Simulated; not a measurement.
# ScS (Fm-3m): notebook

The runs below take ScS through single point, equation of state, with B3LYP.

All numbers are computed with an electronic-structure code; they aren't measurements. Logs are shortened: lines on timing, memory, paths and dates and some standing lists are left out, and cuts for length are marked.

## (1) The structure

The structure is cubic, space group Fm-3m (No. 225). Conventional cell: a = 5.166 Å, b = 5.166 Å, c = 5.166 Å, α = 90.00°, β = 90.00°, γ = 90.00°. Sc (site symmetry m-3m) has 6 S at 2.58 Å as nearest neighbours. Around S (site symmetry m-3m) lie 6 Sc at 2.58 Å.

## (2) Single point, B3LYP, 16.20 Å³/atom (volume scaled by 0.94)

input.yaml

```yaml
crystal:
  lattice:
    - [0.0, 2.5302709188, 2.5302709188]
    - [2.5302709188, 0.0, 2.5302709188]
    - [2.5302709188, 2.5302709188, 0.0]
  atoms:
    - { symbol: Sc, position: [0.5, 0.5, 0.5] }
    - { symbol: S, position: [0.0, 0.0, 0.0] }
hamiltonian:
  xc: b3lyp
  pseudopotentials: { kind: paw }
kpoints:
  mp_grid: { grid: [5, 5, 5] }
scf:
  occupations: { method: fermi_dirac, width: 0.05 }
output:
  forces: true
  stress: true
  eigenvalues: true
```

Potentials or basis: built-in PAW.

The run is started by

```sh
$ dft run input.yaml --threads 2 --pin off --max-ram 5632MiB --backend cpu --events-out ev --progress --plain --runs-dir out
```

Log:

```text
Warning: output.stress: scf.convergence.dr2_threshold = 1e-7 eV (the SCF's general default) is looser than the 2e-10 eV advised for a printed stress (1e-10 eV for each atom of the cell: 2). What an SCF threshold leaves in a stress goes as its square root, and in the free energy as the threshold itself, and one threshold admits the most on a small cell: of the crystals measured, under no hybrid functional and no lock of the moments, on runs that ended without the residual-converged pass, on stresses that held no estimate of that error, the worst erred by over 100 MPa in a component at 1e-7 eV an atom and by under 5 at 1e-10. Set scf.convergence.dr2_threshold to 2e-10 eV or tighter. The threshold is an SCF's pass mark: one that does not reach it within its budget of iterations ends unconverged, or closes short of it on a stop that the run arms, and scf.convergence.dr2_threshold's page says what that costs each kind of run
Warning: output.stress: scf.exx.energy_threshold = 1e-6 eV is looser than the 2e-8 eV advised for a stress under a hybrid functional (1e-8 eV for each atom of the cell: 2). Every SCF of the exchange loop can meet its threshold on dr2 while the loop round them stops early: no threshold on dr2 bounds what that leaves in the stress. Set scf.exx.energy_threshold to 2e-8 eV or tighter. The threshold is the loop's pass mark: a loop that does not reach it within its budget of cycles ends unconverged, and scf.exx.energy_threshold's page has the law
Warning: RAYON_NUM_THREADS=2 ignored (pool sized by the plan → 2); use --threads N
Engine: dft, x86_64-unknown-linux-gnu
Pseudopotentials: kind: paw
Pseudopotential: Sc, paw, valence charge 11, recommended cutoff 420 eV (normal), Sc.paw
Pseudopotential: S, paw, valence charge 6, recommended cutoff 420 eV (normal), S.paw
Functional definition: B3LYP
  parameter a0 = 0.2
  parameter ax = 0.72
  parameter ac = 0.81
  exchange = (1 - a0 - ax)*slater_x + ax*b88_x + a0*exact_x
  correlation = (1 - ac)*vwn_rpa_c + ac*lyp_c
Crystal: 2 atoms, lattice volume = 32.399 Å³
Basis set: ecut = 420 eV, 609 PW (Γ), exchange–correlation on 48×48×48 points (8 copies of the dense FFT grid, shifted against one another)
Bands: 13, of which v1, the nominal top of the filled ones, is band 9 counted from 1 (8 counted from 0)
Symmetry: 48 space group operations
Space group: Fm-3m (ITA 225), of the structure as read, at distance tolerance 3.2e-5 Å
k-points: 10 of 125
Non-local potential: Sc, projectors of the file, l = 0: 3, l = 1: 2, l = 2: 3, l = 3: 1
Non-local potential: S, projectors of the file, l = 0: 2, l = 1: 2, l = 2: 2
PAW form: soft (Blöchl's): semilocal exchange-correlation on the pseudo side does not see the compensation charge
PAW frozen core: Sc, regenerated for the run's functional, and the local potential with it (the file was generated under x = pbe(κ = 0.804, μ = 0.2195149727645171), c = pbe(β = 0.06672455060314922))
PAW frozen core: S, regenerated for the run's functional, and the local potential with it (the file was generated under x = pbe(κ = 0.804, μ = 0.2195149727645171), c = pbe(β = 0.06672455060314922))
PAW one-centre angular grid: Sc, 590 points (default); XC on 64 Gauss nodes
PAW one-centre angular grid: S, 110 points (default); XC on 64 Gauss nodes
Initial density: superposition of atomic densities (neutral atoms: chi_scale 0, normalization atom), corrected by the library's trained network
Initial wavefunctions: pseudopotential atomic-orbital guess
Functional: x = 0.1 slater + 0.9 b88, c = 0.19 vwn_rpa + 0.81 lyp, warm-up for x = 0.08 slater + 0.72 b88 + 0.2 exact, c = 0.19 vwn_rpa + 0.81 lyp
SCF iter   1: F=—  HF=-3050.329927 eV  |F-HF|=—  |Δ(HF+E_count)|=         —  Δρ=9.24e-3  dr2=3.27e-2  ethr=1.77e-3  ⟨swp⟩=5.3  Hψ=528  notcnv=0
preconditioner: auto → none  [metal: Δε(μ)=0.059 eV  Ē_g=9.160 eV  σ=0.050 eV  W_gap=0.29  n_scr=8 (ndim 8)  ℏωp=19.6 eV  f_vac=0.000  D(μ)=2.54/eV (n_scr^D=26)  sad-step TF]
SCF iter   2: F=—  HF=-3050.320232 eV  |F-HF|=—  |Δ(HF+E_count)|=   9.70e-3  Δρ=5.14e-3  dr2=1.11e-2  ethr=1.92e-4  ⟨swp⟩=2.3  Hψ=264  notcnv=0
iter 3 solved again at ethr=3.54e-7 eV; its pass at ethr=6.54e-5 eV (dr2=6.01e-5 eV) is discarded
SCF iter   3: F=—  HF=-3050.316905 eV  |F-HF|=—  |Δ(HF+E_count)|=   3.33e-3  Δρ=6.26e-4  dr2=6.48e-5  ethr=3.54e-7  ⟨swp⟩=4.1  Hψ=652  notcnv=0
[... 24 lines left out ...]
preconditioner: auto → none  [insulator: Δε(μ)=0.629 eV  Ē_g=11.139 eV  σ=0.050 eV  W_gap=0.52  n_scr=8 (ndim 8)  ℏωp=19.6 eV  f_vac=0.000  D(μ)=1.92/eV (n_scr^D=14)]
SCF iter   2: F=—  HF=-3052.054025 eV  |F-HF|=—  |Δ(HF+E_count)|=   5.35e-6  Δρ=1.35e-5  dr2=1.64e-6  ethr=8.71e-8  ⟨swp⟩=3.7  Hψ=263  notcnv=0
SCF iter   3: F=—  HF=-3052.054064 eV  |F-HF|=—  |Δ(HF+E_count)|=   3.97e-5  Δρ=1.87e-5  dr2=1.08e-7  ethr=6.68e-11  ⟨swp⟩=5.2  Hψ=528  notcnv=0
SCF iter   4: F=-3052.054064 eV  HF=-3052.054064 eV  |F-HF|=2.14e-11  |Δ(HF+E_count)|=   4.14e-8  Δρ=1.14e-6  dr2=7.52e-9  ethr=6.68e-11  ⟨swp⟩=4.1  Hψ=353  notcnv=0
SCF 3 converged in 4 iterations: F = -3052.054064 eV  dr2 = 7.52e-9
  Residual-converged pass: ⟨swp⟩=2.4  Hψ=218  notcnv=0  max |occ|·‖R‖ = 2.4e-6 eV (tolerance 2.4e-6 eV)  dr2=7.52e-9  dr2_onsite=2.69e-11  max |Δocc| = 1.8e-14
hybrid outer 2: dexx = +2.152e-6 eV, tail = 2.05e-8 eV, Δε = 5.62e-3 eV (about 1.55e-4 eV left of the loop's levels)
hybrid SCF converged: 2 outer / 11 inner (+7 warm-up), last move |dexx| = 2.15e-6 eV, tail = 2.05e-8 eV
Stability not checked: this state was not tested for a lower state beside it, because the functional holds exact exchange (a hybrid, or Hartree-Fock), whose exchange loop this test does not read (fock_operator; see scf.lower_state_search)
Free energy (F): -3052.054064 eV
Frozen-core exchange: fock
Harris-Foulkes:  -3052.054064 eV  (|F-HF|=2.14e-11)
Internal energy: -3052.040720 eV  (E = F + TS)
E sigma→0 (E₀):  -3052.047392 eV
Entropy (-TS):   -0.013344 eV (-6.672 meV/atom)
Fermi energy:    14.030050 eV
--- Per-component energies (eV) ---
  E_band       = -137.671233
  E_kinetic    = 378.272246
  E_local      = -824.255879  (includes V_loc(G=0)·N_el)
  E_nonlocal   = 110.861030
  E_hartree    = 284.603204
  E_xc         = -168.191877
  E_vxc        = -180.378499  (∫ρ·V_xc dr)
  E_exx        = -42.091735  (= α·E_x^exact, valence–valence)
  E_paw        = -1562.332752  (= ΣΔE_a)
  E_vpaw       = -107.193113  (= ΣTr[D̂ρ^β])
  E_aug_tail   = 0.000013  (compensation charges beyond the density's cutoff)
  E_ewald      = -1228.772991
  E_core_change = -0.131980  (= ΣΔE_core)
  E_smearing   = -0.013344  (= −TS)
  E_closure    = -0.000000  (closes the sum)
  Σ components = -3052.054064   (vs F -3052.054064, Δ=0.00e0)
--- Forces (eV/Å), atoms counted from 1 ---
  atom   1  Sc     0.00000000    -0.00000000     0.00000000
  atom   2  S     -0.00000000     0.00000000    -0.00000000
  max |Σ_I F_I| component: 2.56e-29 eV/Å
--- Stress (GPa, compression-positive) ---
       14.363767       0.000000      -0.000000
        0.000000      14.363767       0.000000
        0.000000       0.000000      14.363767
  P = ⅓ Tr σ = 14.3638 GPa (143.638 kbar)
--- Band table (eV; the first three rows and the last of 10) ---
  k-point 0: bands = ["-40.3646", "-17.7878", "-17.7878", "-17.7878", "-4.1250", "9.9144", "9.9144", "9.9144", "13.4043", "13.4043", "13.4043", "14.5101", "14.5101"]
  k-point 1: bands = ["-40.3563", "-17.8904", "-17.7966", "-17.7966", "-3.6138", "7.6496", "8.7617", "8.7617", "14.3901", "14.4923", "14.4923", "16.2932", "16.2932"]
  k-point 2: bands = ["-40.3415", "-18.0466", "-17.8089", "-17.8089", "-2.6003", "5.0789", "7.6460", "7.6460", "15.7085", "16.0318", "16.0318", "18.1664", "19.0543"]
  k-point 9: bands = ["-40.3324", "-17.9813", "-17.9149", "-17.8594", "-2.5733", "6.0101", "7.1086", "7.4464", "14.0343", "16.0049", "16.5275", "17.0144", "17.9304"]
```

Wall time 7.7 s (2 threads of AMD EPYC 9B14 (Zen 4), shared host); peak memory 0.78 GiB.

What came out:

| Property | Result |
| --- | --- |
| Free energy | -3052.0541 eV |
| Pressure | 14.4 GPa |
| Band gap on the k mesh | none (metal or under the smearing width) |

Caveat: the k mesh is coarse (spacing up to 0.43 Å⁻¹), so the values aren't converged, least of all with exact exchange; the PAW data sets come from PBE, with cores solved anew for the run's functional, which leaves a small shift of forces and pressure; the thresholds are loose for stress.

## (3) Single point, B3LYP, 16.54 Å³/atom (volume scaled by 0.96)

input.yaml: that of step 2 with these lines changed.

```diff
@@ -2,5 +2,5 @@
   lattice:
-    - [0.0, 2.5302709188, 2.5302709188]
-    - [2.5302709188, 0.0, 2.5302709188]
-    - [2.5302709188, 2.5302709188, 0.0]
+    - [0.0, 2.5480903152, 2.5480903152]
+    - [2.5480903152, 0.0, 2.5480903152]
+    - [2.5480903152, 2.5480903152, 0.0]
   atoms:
@@ -19 +19,5 @@
   eigenvalues: true
+  write_density: true
+  write_potential: true
+  elf: true
+  volumetric_format: npy
```

Potentials or basis: built-in PAW.

The run is started by

```sh
$ dft run input.yaml --threads 2 --pin off --max-ram 5632MiB --backend cpu --events-out ev --progress --plain --runs-dir out
```

Run time: 7.6 s. Hardware: 2 threads of AMD EPYC 9B14 (Zen 4), shared host; peak memory 0.79 GiB.

It converged, with:

| Item | Value |
| --- | --- |
| Free energy | -3052.1089 eV |
| Pressure | 11.2 GPa |
| Band gap on the k mesh | none (metal or under the smearing width) |

Caveat: the k mesh is coarse (spacing up to 0.43 Å⁻¹), so the values aren't converged, least of all with exact exchange; the PAW data sets come from PBE, with cores solved anew for the run's functional, which leaves a small shift of forces and pressure; the thresholds are loose for stress.

## (4) Single point, B3LYP, 16.89 Å³/atom (volume scaled by 0.98)

input.yaml

```yaml
crystal:
  lattice:
    - [0.0, 2.5656639072, 2.5656639072]
    - [2.5656639072, 0.0, 2.5656639072]
    - [2.5656639072, 2.5656639072, 0.0]
  atoms:
    - { symbol: Sc, position: [0.5, 0.5, 0.5] }
    - { symbol: S, position: [0.0, 0.0, 0.0] }
hamiltonian:
  xc: b3lyp
  pseudopotentials: { kind: paw }
kpoints:
  mp_grid: { grid: [5, 5, 5] }
scf:
  occupations: { method: fermi_dirac, width: 0.05 }
output:
  forces: true
  stress: true
  eigenvalues: true
```

The run is started by

```sh
$ dft run input.yaml --threads 2 --pin off --max-ram 5632MiB --backend cpu --events-out ev --progress --plain --runs-dir out
```

Wall time 8.1 s (2 threads of AMD EPYC 9B14 (Zen 4), shared host); peak memory 0.78 GiB.

Results (log left out):

```yaml
Free_energy: -3052.1508 eV
Pressure: 8.3 GPa
Band_gap_on_the_k_mesh: none (metal or under the smearing width)
```

Caveat: the k mesh is coarse (spacing up to 0.42 Å⁻¹), so the values aren't converged, least of all with exact exchange; the PAW data sets come from PBE, with cores solved anew for the run's functional, which leaves a small shift of forces and pressure; the thresholds are loose for stress.

## (5) Single point, B3LYP, 17.23 Å³/atom

input.yaml: that of step 4 with these lines changed.

```diff
@@ -2,5 +2,5 @@
   lattice:
-    - [0.0, 2.5656639072, 2.5656639072]
-    - [2.5656639072, 0.0, 2.5656639072]
-    - [2.5656639072, 2.5656639072, 0.0]
+    - [0.0, 2.583, 2.583]
+    - [2.583, 0.0, 2.583]
+    - [2.583, 2.583, 0.0]
   atoms:
```

The run is started by

```sh
$ dft run input.yaml --threads 2 --pin off --max-ram 5632MiB --backend cpu --events-out ev --progress --plain --runs-dir out
```

Wall time 8.1 s (2 threads of AMD EPYC 9B14 (Zen 4), shared host); peak memory 0.79 GiB.

The run converged. Its results:

| Quantity | Value |
| --- | --- |
| Free energy | -3052.1809 eV |
| Pressure | 5.7 GPa |
| Band gap on the k mesh | none (metal or under the smearing width) |

Caveat: the k mesh is coarse (spacing up to 0.42 Å⁻¹), so the values aren't converged, least of all with exact exchange; the PAW data sets come from PBE, with cores solved anew for the run's functional, which leaves a small shift of forces and pressure; the thresholds are loose for stress.

## (6) Single point, B3LYP, 17.58 Å³/atom (volume scaled by 1.02)

input.yaml: that of step 5 with these lines changed.

```diff
@@ -2,5 +2,5 @@
   lattice:
-    - [0.0, 2.583, 2.583]
-    - [2.583, 0.0, 2.583]
-    - [2.583, 2.583, 0.0]
+    - [0.0, 2.6001064588, 2.6001064588]
+    - [2.6001064588, 0.0, 2.6001064588]
+    - [2.6001064588, 2.6001064588, 0.0]
   atoms:
```

Potentials or basis: built-in PAW.

The run is started by

```sh
$ dft run input.yaml --threads 2 --pin off --max-ram 5632MiB --backend cpu --events-out ev --progress --plain --runs-dir out
```

Run time: 7.6 s. Hardware: 2 threads of AMD EPYC 9B14 (Zen 4), shared host; peak memory 0.78 GiB.

Results (log left out):

* Free energy: -3052.2005 eV
* Pressure: 3.4 GPa
* Band gap on the k mesh: none (metal or under the smearing width)

Caveat: the k mesh is coarse (spacing up to 0.42 Å⁻¹), so the values aren't converged, least of all with exact exchange; the PAW data sets come from PBE, with cores solved anew for the run's functional, which leaves a small shift of forces and pressure; the thresholds are loose for stress.

## (7) Single point, B3LYP, 17.92 Å³/atom (volume scaled by 1.04)

input.yaml: that of step 6 with these lines changed.

```diff
@@ -2,5 +2,5 @@
   lattice:
-    - [0.0, 2.6001064588, 2.6001064588]
-    - [2.6001064588, 0.0, 2.6001064588]
-    - [2.6001064588, 2.6001064588, 0.0]
+    - [0.0, 2.6169907401, 2.6169907401]
+    - [2.6169907401, 0.0, 2.6169907401]
+    - [2.6169907401, 2.6169907401, 0.0]
   atoms:
```

The run is started by

```sh
$ dft run input.yaml --threads 2 --pin off --max-ram 5632MiB --backend cpu --events-out ev --progress --plain --runs-dir out
```

It took 7.9 s on 2 threads of AMD EPYC 9B14 (Zen 4), shared host; peak memory 0.78 GiB.

It converged, with:

| Quantity | Value |
| --- | --- |
| Free energy | -3052.2104 eV |
| Pressure | 1.3 GPa |
| Band gap on the k mesh | none (metal or under the smearing width) |

Caveat: the k mesh is coarse (spacing up to 0.42 Å⁻¹), so the values aren't converged, least of all with exact exchange; the PAW data sets come from PBE, with cores solved anew for the run's functional, which leaves a small shift of forces and pressure; the thresholds are loose for stress.

## (8) Single point, B3LYP, 18.27 Å³/atom (volume scaled by 1.06)

input.yaml: that of step 7 with these lines changed.

```diff
@@ -2,5 +2,5 @@
   lattice:
-    - [0.0, 2.6169907401, 2.6169907401]
-    - [2.6169907401, 0.0, 2.6169907401]
-    - [2.6169907401, 2.6169907401, 0.0]
+    - [0.0, 2.6336599203, 2.6336599203]
+    - [2.6336599203, 0.0, 2.6336599203]
+    - [2.6336599203, 2.6336599203, 0.0]
   atoms:
```

The run is started by

```sh
$ dft run input.yaml --threads 2 --pin off --max-ram 5632MiB --backend cpu --events-out ev --progress --plain --runs-dir out
```

Wall time 9.1 s (2 threads of AMD EPYC 9B14 (Zen 4), shared host); peak memory 0.82 GiB.

The run converged. Its results:

| Quantity | Value |
| --- | --- |
| Free energy | -3052.2117 eV |
| Pressure | -0.7 GPa |
| Band gap on the k mesh | none (metal or under the smearing width) |

Caveat: the k mesh is coarse (spacing up to 0.41 Å⁻¹), so the values aren't converged, least of all with exact exchange; the PAW data sets come from PBE, with cores solved anew for the run's functional, which leaves a small shift of forces and pressure; the thresholds are loose for stress.

## (9) Equation of state, B3LYP

Potentials or basis: built-in PAW.

No new run: the results of the series are fitted here.

Results:

```
Equilibrium volume                      : 18.15 Å³/atom
Bulk modulus                            : 100 GPa
Pressure derivative of the bulk modulus : 4.2
```

Energy against volume, from the lowest point:
| volume (Å³/atom) | energy (meV/atom) |
| --- | --- |
| 16.199 | 78.80 |
| 16.544 | 51.36 |
| 16.889 | 30.42 |
| 17.233 | 15.36 |
| 17.578 | 5.59 |
| 17.923 | 0.62 |
| 18.267 | 0.00 |

Caveat: the k mesh is coarse (spacing up to 0.42 Å⁻¹), so the values aren't converged, least of all with exact exchange; the potentials were made for another functional, which shifts forces and pressure. Zero-point motion and thermal expansion aren't in these numbers.
